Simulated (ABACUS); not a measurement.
# AlIr under changes of volume

One of the cells (13.427 Å³/atom); the others are scaled copies at fixed shape and fractional positions:

```xyz
2
Lattice="2.9946 0.0000 0.0000 0.0000 2.9946 0.0000 0.0000 0.0000 2.9946" Properties=species:S:1:pos:R:3 pbc="T T T"
Ir    1.4973    1.4973    1.4973
Al    0.0000    0.0000    0.0000
```

The cell comes from a database or a generator and needn't be the stable form of this composition.

```yaml
Program: ABACUS 3.10.1
Functional: PBE
Potentials_or_basis: PseudoDojo NC SR 0.4.1 PBE standard
Cutoff: 925 eV
Density_cutoff: 3701 eV
Basis: plane waves
k_mesh: 9 × 9 × 9
Occupations: fermi-dirac, width 0.05 eV
Spin: no spin polarisation
```

| volume (Å³/atom) | energy over the lowest point (meV/atom) | pressure (GPa) |
| --- | --- | --- |
| 12.621 | 68.55 | 22.3 |
| 12.890 | 36.76 | 15.7 |
| 13.158 | 15.45 | 9.8 |
| 13.427 | ? | ? |
| 13.695 | 0.00 | -0.2 |
| 13.964 | 4.00 | -4.4 |
| 14.232 | 14.75 | -8.2 |

Q: What does the run at 13.427 Å³/atom give?

A: Energy over the lowest point 3.52 meV/atom; pressure 4.5 GPa.

Worked out: A Birch-Murnaghan fit of order 3 (a polynomial in V^(-2/3)) to the other rows has its minimum at 13.68 Å³/atom with B0 = V·E''(V) = 230 GPa and B' = 4.5. It gives 3.52 meV/atom at 13.427 Å³/atom, against the run's 3.52, and -dE/dV = 4.5 GPa, against 4.5.

Energies are extrapolated to zero smearing.

Run times: 7 timed runs behind this (PBE equation of state; inputs of 2 atoms) took 2.1 to 3 s of wall time each (median 3 s), on 4 MPI ranks of Intel Xeon Platinum 8488C (Sapphire Rapids). Launch command: `OMP_NUM_THREADS=1 mpirun -np 4 abacus > log`. The hosts were shared, so the times are rough.
